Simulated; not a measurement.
# SnSeS: the effect of functional

The system is SnSeS.

```xyz
3
Lattice="3.7350 0.0000 0.0000 -1.8675 3.2346 0.0000 0.0000 0.0000 6.3213" Properties=species:S:1:pos:R:3 pbc="T T T"
Sn    0.0000    2.1564    0.0483
Se    0.0000    0.0000    4.7897
S     1.8675    1.0782    1.4833
```

The cell comes from a database or a generator and needn't be the stable form of this composition.

The cell isn't the ideal one: volume scaled by 0.98.

Alike in all runs:

* Program: an electronic-structure code
* Task: single point
* Potentials or basis: all-electron LAPW, scalar-relativistic
* Cutoff: 241 eV (chosen from the basis error)
* Basis error allowed: 0.002 eV/atom
* k mesh: 8 × 8 × 4
* Occupations: fermi-dirac, width 0.05 eV
* Spin: no spin polarisation

```csv
functional,gap on the mesh (eV),pressure (GPa),largest force (eV/Å)
LDA,0.88,-1.0,0.12
r2SCAN,1.34,1.4,0.19
PBEsol,?,?,?
```

Problem. What does the run with functional PBEsol give?

Solution. gap on the mesh 0.96 eV; pressure 0.7 GPa; largest force 0.24 eV/Å.

Caveats: spin-orbit coupling is left out, which moves the levels of the heavy elements; this functional lacks dispersion, which binds the layers, so the pressure and a relaxed spacing across them are unreliable (some runs).

A k mesh can miss the band edges.

Wall time of the runs with 3 atoms in the input: PBEsol single point, 18 s; LDA single point, 18 s; r2SCAN single point, 23 s. They ran on 2 threads of Arm Neoverse V2. The times give a sense of scale, and aren't a controlled comparison. The hosts were shared with other jobs. The program was a development build.
